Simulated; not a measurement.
Eu on a Cd site in CdTe

Level of theory: PBE+U (Eu 6 eV), collinear spin, scalar-relativistic; plane waves to 420 eV (PAW set soft_2), k-mesh 2×2×2 shifted by half a step. The host itself was relaxed with PBE.

The relaxed host crystal (Kohn–Sham gap 0.58 eV over the whole zone):

```
CELL_PARAMETERS angstrom
0.00000 3.31002 3.31002
3.31002 0.00000 3.31002
3.31002 3.31002 0.00000
ATOMIC_POSITIONS crystal
Cd 0.00000 0.00000 0.00000
Te 0.25000 0.25000 0.25000
```

Supercell of 32 atoms, rows of the matrix [[1,1,1],[1,-3,1],[1,1,-3]] times the cell vectors; Eu on a Cd site at (0.000, 0.000, 0.000) in fractions of the cell above. Atoms are relaxed at the host's cell; charged cells sit in a uniform background.

Question: How does the lattice relax around the defect, and where do the electrons go?

Answer: Distances from the Eu atom (Å), by shell of the perfect crystal:

| shell | perfect crystal | charge +1 | charge 0 |
| --- | --- | --- | --- |
| 4 Te | 2.87 | 3.15 | 3.13 |

```csv
charge,moment of the cell (μB),moment on Eu (μB),4f electrons on Eu,gap of the cell on the mesh (eV),carriers
+1,8.00,6.93,7.0,0.00,in a band of the host or near its edge
0,7.00,6.92,7.0,2.18,none in the bands
```

On this mesh the host's own supercell has a gap of 2.17 eV.

Question: What do these numbers say about the valence and the carriers?

Answer: The moment on Eu matches Eu2+ (4f7) at charge 0. At charge +1 the moment on Eu stays as at 0, so the hole isn't in its 4f shell. At charge +1 a carrier lies in a band of the host or at its edge (levels aligned by the semicore states), so it isn't shown to be bound to the defect (semilocal functionals spread carriers too far and can miss a bound one), and no level is taken from that state.

No formation energy is given, since the elements' reference energies were found without the U used here.

No transition between neighbouring charges can be given. At the valence band top the charges +1 and 0 tie once band filling is counted. Lowest charge for a Fermi level at mid gap: 0, at the conduction band bottom: 0 (among the charges +1, 0).

Caveats: open f or d shells may hold a state above the lowest; at charge +1: bands were filled unevenly over the k points at some point of the run; semilocal functionals make gaps too small, which shifts levels too; small supercell, so energies and levels can be off by tenths of an eV; the atoms kept the symmetry of the start, so a distorted state could lie lower; the program doubts the potential alignment, as is usual in cells this small.

Cost: 6 of the runs behind this needed 1.4 s to 2.8 min of wall time each (median 12 s), on 8 threads of Arm Neoverse V2. Of these: PBE cell relaxation (2 atoms), 1.8 s; PBE phonon run, 10 s; PBE single point (32 atoms), 14 s; PBE+U relaxation (2 runs, 32 atoms), 1.9 to 2.8 min each. Launch command: `dft run input.yaml --threads 8 --pin off --max-ram 16384MiB --backend cpu --events-out ev --progress --plain --runs-dir out`. The times give a sense of scale, and aren't a controlled comparison. The machines were shared, so the times are rough. The program was a development build.
